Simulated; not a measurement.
K2S: the effect of functional

Crystal: K2S.

```
K S
1.0
     0.00000    3.63127    3.63127
     3.63127    0.00000    3.63127
     3.63127    3.63127    0.00000
K S
2 1
Direct
  0.25000 0.25000 0.25000
  0.75000 0.75000 0.75000
  0.00000 0.00000 0.00000
```

The cell is a database's computed one.

The cell isn't the ideal one: volume scaled by 0.94.

Alike in all runs:

```yaml
Program: an electronic-structure code
Task: single point
Potentials_or_basis: built-in PAW
k_mesh: 6 × 6 × 6
Occupations: fermi-dirac, width 0.05 eV
Spin: no spin polarisation
```

```tsv
functional	cutoff	gap on the mesh (eV)	pressure (GPa)
LDA	420 eV (not typed: the program's choice for these potentials)	?	?
PBEsol	420 eV (not typed: the program's choice for these potentials)	2.42	0.7
r2SCAN	500 eV (not typed: the program's choice for these potentials)	2.90	1.4
```

**Question.** What does the run with functional LDA give?

**Answer.** gap on the mesh 2.24 eV; pressure -0.7 GPa.

Caveats: the PAW data sets come from PBE, with cores solved anew for the run's functional, which leaves a small shift of forces and pressure.

A k mesh can miss the band edges.

Wall time of the runs with 3 atoms in the input: LDA single point, 0.68 s; PBEsol single point, 0.8 s; r2SCAN single point, 2.5 s. They ran on 2 threads of Arm Neoverse V2. The times give a sense of scale, and aren't a controlled comparison. The hosts were shared, so the times are rough. The program was a development build.
